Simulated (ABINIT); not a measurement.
# SiC (Moissanite 3C) (F-43m) in ABINIT: further runs, part 2 of 2

ABINIT 10.8.3 (patched build). The steps go on from the part before.

### Step 6. Single point, PBE

Contents of run.abi:

```
# Pseudopotentials
pp_dirpath "./"
pseudos "Si.upf, C.upf"

# Structure
acell 5.8233258895 5.8233258895 5.8233258895
rprim
     0.0000000000     0.7071067812     0.7071067812
     0.7071067812     0.0000000000     0.7071067812
     0.7071067812     0.7071067812     0.0000000000
ntypat 2
znucl 14 6
natom 2
typat 1 2
xred
     0.0000000000     0.0000000000     0.0000000000
     0.7500000000     0.7500000000     0.7500000000

# Plane-wave basis
ecut 1115.666836 eV

# k points
kptopt 1
ngkpt 8 8 8
nshiftk 1
shiftk 0.0 0.0 0.0

# Exchange and correlation
ixc 11

# Bands and occupations
nband 8
occopt 3
tsmear 0.05 eV

# SCF cycle
nstep 100
tolvrs 1.0e-10

# Output
iomode 3
prtwf 0
prtden 0
prteig 0
prtebands 0
enunit 1
```

Potentials or basis: PseudoDojo NC SR PBE v0.4.1 standard.

The run is started by

```sh
abinit run.abi > log 2>&1
```

run.abo:

```text
.Version 10.8.3 of ABINIT
 Symmetries : space group F-4 3 m (#216); Bravais cF (face-center cubic)
================================================================================
 Values of the parameters that define the memory need of the present run
     intxc =       0    ionmov =       0      iscf =       7    lmnmax =       6
     lnmax =       6     mgfft =      36  mpssoang =       3    mqgrid =    3001
     natom =       2  nloc_mem =       1    nspden =       1   nspinor =       1
    nsppol =       1      nsym =      24    n1xccc =    2501    ntypat =       2
    occopt =       3   xclevel =       2
       mpw =        1768          nfft =       46656          nkpt =          29
================================================================================
================================================================================

--------------------------------------------------------------------------------
------------- Echo of variables that govern the present computation ------------
--------------------------------------------------------------------------------
 -outvars: echo values of preprocessed input variables --------
            acell      5.8233258895E+00  5.8233258895E+00  5.8233258895E+00 Bohr
              amu      2.80855000E+01  1.20110000E+01
             ecut      4.10000000E+01 Hartree
           enunit           1
              ixc          11
         kptrlatt        8    0    0      0    8    0      0    0    8
          kptrlen      4.65866071E+01
            natom           2
            nband           8
            ngfft          36      36      36
[... 160 lines left out ...]
kinetic             :  5.89122159786960E+00
hartree             :  1.16709981358958E+00
xc                  : -3.77904896737739E+00
Ewald energy        : -1.04656108845035E+01
psp_core            :  7.82414534075553E-01
local_psp           : -4.12600536814728E+00
non_local_psp       :  2.60012387454875E-01
internal            : -1.02699168870386E+01
'-kT*entropy'       : -8.83736298165272E-10
total_energy        : -1.02699168879223E+01
total_energy_eV     : -2.79458675151377E+02
band_energy         :  2.75564342072600E-01
...

 Cartesian components of stress tensor (hartree/bohr^3)
  sigma(1 1)= -1.10001246E-04  sigma(3 2)=  0.00000000E+00
  sigma(2 2)= -1.10001246E-04  sigma(3 1)=  0.00000000E+00
  sigma(3 3)= -1.10001246E-04  sigma(2 1)=  0.00000000E+00

-Cartesian components of stress tensor (GPa)         [Pressure=  3.2363E+00 GPa]
- sigma(1 1)= -3.23634840E+00  sigma(3 2)=  0.00000000E+00
- sigma(2 2)= -3.23634840E+00  sigma(3 1)=  0.00000000E+00
- sigma(3 3)= -3.23634840E+00  sigma(2 1)=  0.00000000E+00

== END DATASET(S) ==============================================================
================================================================================

 -outvars: echo values of variables after computation  --------
            acell      5.8233258895E+00  5.8233258895E+00  5.8233258895E+00 Bohr
           etotal     -1.0269916888E+01
            fcart     -2.5543656944E-31 -2.5543656944E-31  7.6630970833E-31
                       2.5543656944E-31  2.5543656944E-31 -7.6630970833E-31
            rprim      0.0000000000E+00  7.0710678120E-01  7.0710678120E-01
                       7.0710678120E-01  0.0000000000E+00  7.0710678120E-01
                       7.0710678120E-01  7.0710678120E-01  0.0000000000E+00
           strten     -1.1000124628E-04 -1.1000124628E-04 -1.1000124628E-04
                       0.0000000000E+00  0.0000000000E+00  0.0000000000E+00
           xangst      0.0000000000E+00  0.0000000000E+00  0.0000000000E+00
                       3.2684999978E+00  3.2684999978E+00  3.2684999978E+00
             xred      0.0000000000E+00  0.0000000000E+00  0.0000000000E+00
                       7.5000000000E-01  7.5000000000E-01  7.5000000000E-01
 Calculation completed.
```

What came out:

| Item | Value |
| --- | --- |
| Free energy | -279.4587 eV |
| Pressure | 3.2 GPa |
| Band gap on the k mesh | 1.36 eV, indirect (least direct gap 4.55 eV) |
| Valence electrons inside the program's atomic spheres | Si 1.91; C 4.22 |

### Step 7. The runs side by side

```csv
task,level,potentials or basis,cell,cutoff (eV),cell freedom (optcell),optimiser (ionmov),cutoff smearing ecutsm (Ha),force stop (Ha/bohr),gap on the mesh (eV),pressure (GPa)
single point,LDA,PseudoDojo NC SR LDA v0.4.1 standard,as given,1007,-,-,-,-,1.33,-5.2
single point,PBE,PseudoDojo NC SR PBE v0.4.1 standard,as given,1007,-,-,-,-,1.36,3.0
relaxation of cell and atoms,LDA,PseudoDojo NC SR LDA v0.4.1 standard,relaxed,1116,2,2,0.5,2e-05,1.31,0.0
single point,LDA,PseudoDojo NC SR LDA v0.4.1 standard,cell relaxed,1116,-,-,-,-,1.31,-0.1
single point,PBE,PseudoDojo NC SR PBE v0.4.1 standard,as given,1116,-,-,-,-,1.36,3.2
```

Alike in all rows: no spin polarisation; k mesh 8 × 8 × 8; smearing fermi-dirac 0.05 eV.

Absolute energies hang on the potentials; compare differences alone.

### Step 8. How close it comes

Step 2. Measured gap of SiC: 2.4 eV (indirect; quoted in “Insight into the structural, elastic and electronic properties of a new orthorhombic 6O-SiC polytype”, 2020, pmc:7200658). This calculation gives 1.33 eV (-1.07 eV). The value is that of LDA on a finite k mesh, which can miss the band edges, without temperature or zero-point motion. Semilocal functionals fall short of measured gaps as a rule.

Step 3. Measured gap of SiC: 2.4 eV (indirect; quoted in “Insight into the structural, elastic and electronic properties of a new orthorhombic 6O-SiC polytype”, 2020, pmc:7200658). This calculation gives 1.36 eV (-1.04 eV). The value is that of PBE on a finite k mesh, which can miss the band edges, without temperature or zero-point motion. Semilocal functionals fall short of measured gaps as a rule.

Step 6. A measured gap of SiC is 2.4 eV (indirect; quoted in “Insight into the structural, elastic and electronic properties of a new orthorhombic 6O-SiC polytype”, 2020, pmc:7200658); the calculated 1.36 eV misses it by -1.04 eV. The value is that of PBE on a finite k mesh, which can miss the band edges, without temperature or zero-point motion. Semilocal functionals fall short of measured gaps as a rule.
